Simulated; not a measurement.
**ScAl$_{2}$: equilibrium cell**

Method: DFT PBE, scalar-relativistic, plane waves, PAW. Each run relaxes cell and atoms to zero pressure from this start:

```
Sc Al
1.0
     0.00000    3.77765    3.77765
     3.77765    0.00000    3.77765
     3.77765    3.77765    0.00000
Sc Al
2 4
Cartesian
  3.7777 3.7777 3.7777
  5.6665 5.6665 5.6665
  0.9444 0.9444 0.9444
  0.9444 2.8332 2.8332
  2.8332 0.9444 2.8332
  2.8332 2.8332 0.9444
```

```
plane-wave cutoff : 420 eV
occupation rule   : Gaussian smearing, 0.1 eV
spin treatment    : unpolarised
```

Lengths are those of the conventional cell, space group Fd-3m.

```csv
k-mesh,a (Å),volume (Å³/atom),gap on mesh (eV)
1×1×1,7.613,18.38,metal
2×2×2,7.621,18.45,metal
6×6×6,7.587,18.19,metal
8×8×8,7.587,18.19,metal
```

Q: What does 4×4×4 give?

A: It gives:

```tsv
k-mesh	a (Å)	volume (Å³/atom)	gap on mesh (eV)
4×4×4	7.590	18.22	metal
```

Cost: 5 runs of about 0.71 core-minutes in all, on Arm Neoverse V1 (shared hosts).